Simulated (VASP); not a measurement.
PdRh under changes of volume

One of the cells (13.981 Å³/atom); the others are scaled copies at fixed shape and fractional positions:

```
Pd Rh
1.0
     1.35436    0.78194    4.40070
    -1.35436    0.78194    4.40070
     0.00000   -1.56388    4.40070
Pd Rh
1 1
Cartesian
  1.3544 0.7819 4.4007
  0.0000 0.0000 6.6010
```

The cell comes from a database or a generator and needn't be the stable form of this composition.

| Quantity | Value |
| --- | --- |
| Program | VASP 6.6.1 |
| Functional | PBEsol |
| Potentials or basis | VASP PAW PBE potentials, release 64 (Pd, Rh_pv) |
| Cutoff | 520 eV |
| k mesh | 10 × 10 × 10 |
| Occupations | fermi-dirac, width 0.05 eV |
| Spin | no spin polarisation |

```tsv
volume (Å³/atom)	energy over the lowest point (meV/atom)	pressure (GPa)
13.422	?	?
13.702	4.67	5.5
13.981	0.00	0.1
14.261	4.05	-4.6
14.541	15.77	-8.7
```

**Question.** What does the run at 13.422 Å³/atom give?

**Answer.** Energy over the lowest point 19.22 meV/atom; pressure 11.5 GPa.

Worked out: A Birch-Murnaghan fit of order 2 (a polynomial in V^(-2/3)) to the other rows has its minimum at 13.99 Å³/atom with B0 = V·E''(V) = 246 GPa at fixed shape and positions, which overstates the stiffness. It gives 18.81 meV/atom at 13.422 Å³/atom, against the run's 19.22, and -dE/dV = 11.0 GPa, against 11.5.

Energies are extrapolated to zero smearing.

Caveats: the PAW data sets were made with another functional, which shifts forces and pressure a little.

Time and hardware: 5 timed runs behind this (PBEsol equation of state; inputs of 2 atoms) took 69 to 84 s of wall time each (median 70 s), on one MPI rank of Intel Xeon Platinum 8488C (Sapphire Rapids). Launch command: `mpirun -np 1 vasp_std > vasp.out`. The hosts were shared, so the times are rough.
